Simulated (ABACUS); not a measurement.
Input of an ABACUS 3.10.1 run:

INPUT

```
INPUT_PARAMETERS
suffix              SiC
calculation         nscf
basis_type          pw
pseudo_dir          ./
symmetry            -1
dft_functional      GGA_X_SOGGA+GGA_C_PBE
ecutwfc             82.0
pseudo_rcut         10
nspin               1
nbands              14
ks_solver           dav
smearing_method     fd
smearing_sigma      0.00367493
scf_thr             1e-08
scf_nmax            100
mixing_type         broyden
mixing_beta         0.7
init_chg            file
pw_diag_thr         1e-07
out_band            1
kpar                4
```

Contents of STRU:

```
ATOMIC_SPECIES
Si 28.0850 Si.upf
C 12.0110 C.upf

LATTICE_CONSTANT
1.8897261246

LATTICE_VECTORS
3.0815713500 0.0000000000 0.0000000000
1.5407856750 2.6687190727 0.0000000000
1.5407856750 0.8895730242 2.5160924712

ATOMIC_POSITIONS
Direct

Si
0.0
1
0.0000000000 0.0000000000 0.0000000000 1 1 1

C
0.0
1
0.7500000000 0.7500000000 0.7500000000 1 1 1
```

KPT

```
K_POINTS
12
Line
0.00000000 0.00000000 0.00000000 10 // G
0.50000000 0.00000000 0.50000000 10 // X
0.50000000 0.25000000 0.75000000 10 // W
0.37500000 0.37500000 0.75000000 10 // K
0.00000000 0.00000000 0.00000000 10 // G
0.50000000 0.50000000 0.50000000 10 // L
0.62500000 0.25000000 0.62500000 10 // U
0.50000000 0.25000000 0.75000000 10 // W
0.50000000 0.50000000 0.50000000 10 // L
0.37500000 0.37500000 0.75000000 1 // K
0.62500000 0.25000000 0.62500000 10 // U
0.50000000 0.00000000 0.50000000 1 // X
```

Potentials or basis: PseudoDojo NC SR 0.4 PBEsol stringent, plane waves.

Run with:

```sh
$ OMP_NUM_THREADS=1 mpirun -np 4 abacus > log
```

Question: Predict the band gap along the path.

Answer: 1.14 eV, indirect (least direct gap 4.38 eV).

Levels at the corners of the path, in eV from the Fermi level:
| point | band 1 | band 2 | band 3 | band 4 | band 5 | band 6 | band 7 | band 8 | band 9 |
| --- | --- | --- | --- | --- | --- | --- | --- | --- | --- |
| Γ | -16.05 | -0.57 | -0.57 | -0.57 | 5.53 | 6.62 | 6.62 | 6.62 | 13.85 |
| X | -10.96 | -8.45 | -3.81 | -3.81 | 0.56 | 3.56 | 13.30 | 13.30 | 14.05 |
| W | -10.71 | -7.65 | -5.67 | -5.38 | 4.48 | 8.72 | 8.81 | 9.00 | 13.50 |
| K | -10.95 | -7.91 | -6.24 | -3.21 | 2.33 | 7.05 | 11.14 | 11.75 | 12.31 |
| Γ | -16.05 | -0.57 | -0.57 | -0.57 | 5.53 | 6.62 | 6.62 | 6.62 | 13.85 |
| L | -12.42 | -9.23 | -1.64 | -1.64 | 4.74 | 6.51 | 6.51 | 9.25 | 15.33 |
| U | -10.95 | -7.91 | -6.24 | -3.21 | 2.33 | 7.05 | 11.14 | 11.75 | 12.31 |
| W | -10.71 | -7.65 | -5.67 | -5.38 | 4.48 | 8.72 | 8.81 | 9.00 | 13.50 |
| L | -12.42 | -9.23 | -1.64 | -1.64 | 4.74 | 6.51 | 6.51 | 9.25 | 15.33 |
| K | -10.95 | -7.91 | -6.24 | -3.21 | 2.33 | 7.05 | 11.14 | 11.75 | 12.31 |
| U | -10.95 | -7.91 | -6.24 | -3.21 | 2.33 | 7.05 | 11.14 | 11.75 | 12.31 |
| X | -10.96 | -8.45 | -3.81 | -3.81 | 0.56 | 3.56 | 13.30 | 13.30 | 14.05 |

Caveat: the density is read from an earlier self-consistent run, whose mesh may be coarse.

**What was measured.**

From “Insight into the structural, elastic and electronic properties of a new orthorhombic 6O-SiC polytype”, 2020, pmc:7200658, for a bulk crystal of SiC: band gap 2.4 eV (indirect).

Against the measured gap of SiC, 2.4 eV (indirect; quoted in “Insight into the structural, elastic and electronic properties of a new orthorhombic 6O-SiC polytype”, 2020, pmc:7200658), the calculated 1.14 eV is off by -1.26 eV. So large a miss can be the level of theory's own, or it may mean another phase, state or a wrong row. The value is that of SOGGA, without temperature or zero-point motion.

Run time: the ABACUS run behind this (2 atoms in its input, one SCF iteration) needed 5.3 s (wall time) on 4 MPI ranks of AMD EPYC 7R13 (Zen 3). The host was shared with other jobs, which can slow a run.
